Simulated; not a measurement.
Something may be wrong with this calculation of ZrS.

The input input.yaml:

```yaml
crystal:
  lattice:
    - [0.0, 2.625, 2.625]
    - [2.625, 0.0, 2.625]
    - [2.625, 2.625, 0.0]
  atoms:
    - { symbol: Zr, position: [-0.004668, -0.018318, 0.018987], spin: 0.5 }
    - { symbol: S, position: [0.496809, 0.558475, 0.496203] }
hamiltonian:
  xc: lda
  pseudopotentials: { kind: nc, accuracy: standard, xc_functional: lda }
magnetization:
  spin_polarized: true
kpoints:
  mp_grid: { grid: [7, 7, 7] }
scf:
  occupations: { method: fixed }
  max_iter: 80
output:
  forces: true
  stress: true
```

Potentials or basis: PseudoDojo LDA.

Command:

```bash
$ dft run input.yaml --threads 1 --pin off --max-ram 2560MiB --backend cpu --events-out ev --progress --plain --runs-dir out
```

Output:

```text
Error: inconsistent input (scf.occupations.method, magnetization): a σ = 0 step fill (method: fixed, or a smearing width below the step floor) with no hard lock on the total moment puts the same N_el/2 bands in each spin channel, which gives a total moment of zero, but the starting moments sum to +0.5000 μB; make the starting moments (crystal.atoms[].spin / magnetization.per_species / magnetization.initial_magnetization) sum to zero, or set magnetization.spin_locking.lock_magnetization: hard with an even integer magnetization.initial_magnetization, or use a smearing method with a finite width, such as fermi_dirac
```

Q: Diagnose the run.

A: The program refused the input. The input holds a flaw that was put in on purpose: fixed occupations whatever the gap (scf.occupations = method fixed).

The LDA single point behind this (2 atoms in its input) lasted 0.04 s of wall time on one thread of Arm Neoverse V1, with a peak memory of 0.068 GiB. The host was shared with other jobs. The program was a development build.
